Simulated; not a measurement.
A (100) slab of TiSi (Cmmm (No. 65)), 7 planes, outer planes TiSi (top) and TiSi (bottom), with 28 atoms (Ti14Si14) in a surface cell of A = 32.217 Å², as cut from the bulk:

```yaml
crystal:
  lattice:
    - [4.22372, 0.00000, 0.00000]
    - [0.00000, 7.62773, 0.00000]
    - [0.00000, 0.00000, 25.88901]
  atoms:
    - { symbol: Ti, position: [0.94925, 0.50000, 0.28970] }
    - { symbol: Ti, position: [0.94925, 0.00000, 0.28970] }
    - { symbol: Si, position: [0.44925, 0.75000, 0.28970] }
    - { symbol: Si, position: [0.44925, 0.25000, 0.28970] }
    - { symbol: Ti, position: [0.44925, 0.50000, 0.35980] }
    - { symbol: Ti, position: [0.44925, 0.00000, 0.35980] }
    - { symbol: Si, position: [0.94925, 0.25000, 0.35980] }
    - { symbol: Si, position: [0.94925, 0.75000, 0.35980] }
    - { symbol: Ti, position: [0.94925, 0.50000, 0.42990] }
    - { symbol: Ti, position: [0.94925, 0.00000, 0.42990] }
    - { symbol: Si, position: [0.44925, 0.75000, 0.42990] }
    - { symbol: Si, position: [0.44925, 0.25000, 0.42990] }
    - { symbol: Ti, position: [0.44925, 0.50000, 0.50000] }
    - { symbol: Ti, position: [0.44925, 0.00000, 0.50000] }
    - { symbol: Si, position: [0.94925, 0.25000, 0.50000] }
    - { symbol: Si, position: [0.94925, 0.75000, 0.50000] }
    - { symbol: Ti, position: [0.94925, 0.50000, 0.57010] }
    - { symbol: Ti, position: [0.94925, 0.00000, 0.57010] }
    - { symbol: Si, position: [0.44925, 0.75000, 0.57010] }
    - { symbol: Si, position: [0.44925, 0.25000, 0.57010] }
    - { symbol: Ti, position: [0.44925, 0.50000, 0.64020] }
    - { symbol: Ti, position: [0.44925, 0.00000, 0.64020] }
    - { symbol: Si, position: [0.94925, 0.25000, 0.64020] }
    - { symbol: Si, position: [0.94925, 0.75000, 0.64020] }
    - { symbol: Ti, position: [0.94925, 0.50000, 0.71030] }
    - { symbol: Ti, position: [0.94925, 0.00000, 0.71030] }
    - { symbol: Si, position: [0.44925, 0.75000, 0.71030] }
    - { symbol: Si, position: [0.44925, 0.25000, 0.71030] }
```

These are results of DFT PBE, scalar-relativistic, plane waves, PAW, not measurements. Plane waves to 420 eV, a k mesh through Γ of 8×5×1 on the computed 28-atom cell and Gaussian smearing (0.10 eV); no spin polarisation.

Against the same 28 atoms in the bulk, the slab as cut lies 6.552 eV higher and the relaxed slab 6.412 eV higher.

**Question.** Work out the surface energy before and after relaxation.

**Answer.** The slab has two faces, so γ = (E_slab − N·E_bulk)/(2A), the mean of both. As cut: 6.552/(2 × 32.217) = 0.1017 eV/Å², and 1 eV/Å² = 16.02 J/m², so γ = 1.63 J/m². Relaxed: 6.412/(2 × 32.217) = 0.0995 eV/Å² = 1.59 J/m². Relaxation recovers 2 % of the cost of cutting.

**Question.** What is the ideal work of this cut, per area?

**Answer.** Griffith's ideal work is 2γ: 3.26 J/m² if the new faces stay rigid, 3.19 J/m² if they relax. One thickness was run, 7 planes, so γ can still shift with it.

Wall-clock times, where recorded: PBE single point (2 runs, 8 to 28 atoms), 6.1 to 94 s each on 4 threads of Arm Neoverse V2; PBE relaxation (28 atoms), 6.1 min on 4 threads of Arm Neoverse V2; PBE cell relaxation (8 atoms), 8.4 min on one thread of Intel Xeon Platinum 8259CL (Skylake/Cascade Lake). Launch command of the longest: `dft run input.yaml --threads 1 --pin off --max-ram 2560MiB --backend cpu --events-out ev --progress --plain --runs-dir out`. The times give a sense of scale, and aren't a controlled comparison. The hosts were shared, and the program was a development build.
